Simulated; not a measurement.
Theory: DFT PBE, scalar-relativistic, plane waves, PAW, and for the lanthanide a 4f-in-core norm-conserving potential. All cells share a 690 eV cutoff and Γ-centred k meshes spaced about 0.3 Å⁻¹ or finer (0.25 for metals, 2π included). No spin polarisation.

A search over trial structures of TbGa2 gave this relaxed cell.

```
CELL_PARAMETERS angstrom
4.22027 0.00000 0.00000
-2.11013 3.65486 0.00000
0.00000 0.00000 4.09396
ATOMIC_POSITIONS crystal
Tb 0.00000 0.00000 0.00000
Ga 0.66667 0.33333 0.50000
Ga 0.33333 0.66667 0.50000
```

Q: Is this structure dynamically stable?

A: As far as tested, yes. The phonons on a 2×2×2 q mesh of the computed 3-atom cell show no imaginary mode. (Phonon run: 12×12×10 k mesh, Gaussian smearing of 0.10 eV.) After random moves of the atoms it relaxes back. The optical modes at Γ run from 25 to 267 cm⁻¹. The cell is of the AlB2 type. Around Tb lie 12 Ga at 3.18 Å and 8 Tb at 4.09–4.22 Å; around Ga lie 3 Ga at 2.44 Å and 6 Tb at 3.18 Å. It has the structure into which a cell as deposited in COD relaxes.

Phonons of metals hang on the k mesh and the smearing.

The lanthanide is trivalent by construction, without f bands, f moments or other valences.

Wall time of the runs, where recorded: PBE cell relaxation (3 runs, 3 atoms), 43 to 45 s each on one thread; PBE phonon run, 4.4 min on 3 threads. They ran on Intel Xeon 6975P-C (Granite Rapids). Each time covers all that its run computed. The hosts were shared with other jobs. The program was a development build.
